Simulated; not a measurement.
Runs of the program on MnRh. Symmetry: Pm-3m, No. 221, cubic system. The conventional cell has a = 3.044 Å, b = 3.044 Å, c = 3.044 Å, α = 90.00°, β = 90.00°, γ = 90.00°. Rh (site symmetry m-3m) has 8 Mn at 2.64 Å as nearest neighbours. Around Mn (site symmetry m-3m) lie 8 Rh at 2.64 Å.

| level | cutoff (eV) | gap on the mesh (eV) | pressure (GPa) | moment (μB) |
| --- | --- | --- | --- | --- |
| PBEsol | 420 | none | -10.8 | 4.00 |
| HSE06 | 420 | none | (a) | 4.01 |
| LDA | 420 | none | -17.1 | (b) |
| PBE0 | 420 | none | -0.7 | 4.00 |
| r2SCAN0 | 500 | none | -1.4 | 4.00 |

Alike in all rows: task projected density of states; potentials or basis built-in PAW; spin collinear, ferromagnetic start; cell as given; k mesh 5 × 5 × 5; smearing fermi-dirac 0.05 eV; the mesh is coarse, so values aren't converged.

Question: Estimate the missing entries.

Answer: (a) -0.6; (b) 3.98.

Caveats: all runs use coarse meshes; the PAW data sets come from PBE, with cores solved anew for the run's functional, which leaves a small shift of forces and pressure; the magnetic or orbital state may not be the lowest (some runs); the thresholds are loose for stress (some runs).

A k mesh can miss the band edges, and the runs leave out spin-orbit coupling on Rh.

A gap of «none» marks a metal or a gap under the smearing width.

Time and hardware: 5 timed runs behind this (inputs of 2 atoms) took 2 to 30 s of wall time each (median 26 s), on 2 threads of Arm Neoverse V2. Launch command: `dft run input.yaml --threads 2 --pin off --max-ram 5632MiB --backend cpu --events-out ev --progress --plain --runs-dir out`. The hosts were shared, so the times are rough. The program was a development build.
